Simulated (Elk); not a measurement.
## AlP under changes of volume

One of the cells (20.246 Å³/atom); the others are scaled copies at fixed shape and fractional positions:

```
CELL_PARAMETERS angstrom
0.00000 2.72550 2.72550
2.72550 0.00000 2.72550
2.72550 2.72550 0.00000
ATOMIC_POSITIONS crystal
P 0.75000 0.75000 0.75000
Al 0.00000 0.00000 0.00000
```

| Item | Value |
| --- | --- |
| Program | Elk 11.2.3 (patched build) |
| Functional | LDA |
| Potentials or basis | APW+lo converged |
| rgkmax | 10 |
| k mesh | 8 × 8 × 8 |
| Occupations | fermi-dirac, width 0.05 eV |
| Spin | no spin polarisation |

```tsv
volume (Å³/atom)	energy over the lowest point (meV/atom)	gap on the mesh (eV)
19.031	?	?
19.436	5.09	1.36
19.841	0.12	1.40
20.246	0.00	1.44
20.651	4.24	1.47
21.056	12.42	1.51
21.461	24.14	1.54
```

Problem. What does the run at 19.031 Å³/atom give?

Solution. Energy over the lowest point 15.42 meV/atom; gap on the mesh 1.31 eV.

Worked out: A Birch-Murnaghan fit of order 3 (a polynomial in V^(-2/3)) to the other rows has its minimum at 20.05 Å³/atom with B0 = V·E''(V) = 90 GPa and B' = 4.2. It gives 15.44 meV/atom at 19.031 Å³/atom, against the run's 15.42. A straight line through the other rows of the gap, of slope 1.82 eV per unit of ln V, extrapolates to 1.32 eV, against the run's 1.31.

Energies are extrapolated to zero smearing.

Caveats: some core charge leaks from the spheres.

A mesh can miss the band edges.

Run times: 7 timed runs behind this (LDA equation of state; inputs of 2 atoms) needed 2 to 2.6 min of wall time each (median 2.4 min), on 2 threads of Arm Neoverse V2. Launch command: `OMP_NUM_THREADS=2 elk`. The hosts were shared, so the times are rough.
